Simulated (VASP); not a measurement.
Crystal: CuCl2.

```
CELL_PARAMETERS angstrom
4.52065 0.00000 0.00000
0.00000 4.52065 0.00000
0.00000 0.00000 4.31771
ATOMIC_POSITIONS crystal
Cu 0.00000 0.00000 0.00000
Cl 0.00000 0.50000 0.00000
Cl 0.50000 0.00000 0.00000
```

Measurements of this composition are mostly on another form, of space group No. 12.

- Program: VASP 6.6.1
- Task: single point
- Functional: PBE
- Potentials or basis: VASP PAW PBE potentials, release 64 (Cu, Cl)
- Cutoff: 520 eV
- k mesh: 6 × 6 × 6
- Occupations: fermi-dirac, width 0.05 eV
- Spin: no spin polarisation

On this cell: pressure 0.3 GPa; largest force under 0.003 eV/Å; band gap on the k mesh none (metal or under the smearing width).

The same run follows on a disturbed copy (atoms moved at random, drawn with an rms of 0.05 Å):

```
Cu Cl
1.0
     4.52065    0.00000    0.00000
     0.00000    4.52065    0.00000
     0.00000    0.00000    4.31771
Cu Cl
1 2
Direct
  0.99117 0.00023 0.01058
  0.00868 0.50005 0.00002
  0.50741 0.00761 0.00082
```

**Question.** What changes?

**Answer.** The energy (extrapolated to zero smearing) moves by +5.7 meV/atom; pressure 0.5 GPa; largest force 0.585 eV/Å; band gap on the k mesh none (metal or under the smearing width).

Forces in eV/Å, atoms in the order of the input:
```
Cu   0.501 -0.047  0.034
Cl   0.084  0.064 -0.018
Cl  -0.585 -0.017 -0.017
```

Stress tensor (GPa, compression positive):
```
 0.92 -0.03  0.04
-0.03  0.26  0.00
 0.04  0.00  0.24
```

Caveats: an odd number of electrons without spin polarisation forces a metal; a magnetic or distorted state may lie lower; the run has no spin polarisation; semilocal functionals often make such compounds metallic where correlation or magnetic order opens a gap, which also shifts bond lengths; this functional lacks dispersion, which binds the layers, so the pressure and a relaxed spacing across them are unreliable (some runs).

Of two timed runs behind this (PBE single point; inputs of 3 atoms), the shorter took 36 s of wall time and the longer 82 s, on one MPI rank of Intel Xeon 6975P-C (Granite Rapids). Launch command: `mpirun -np 1 vasp_std > vasp.out`. The hosts were shared with other jobs.
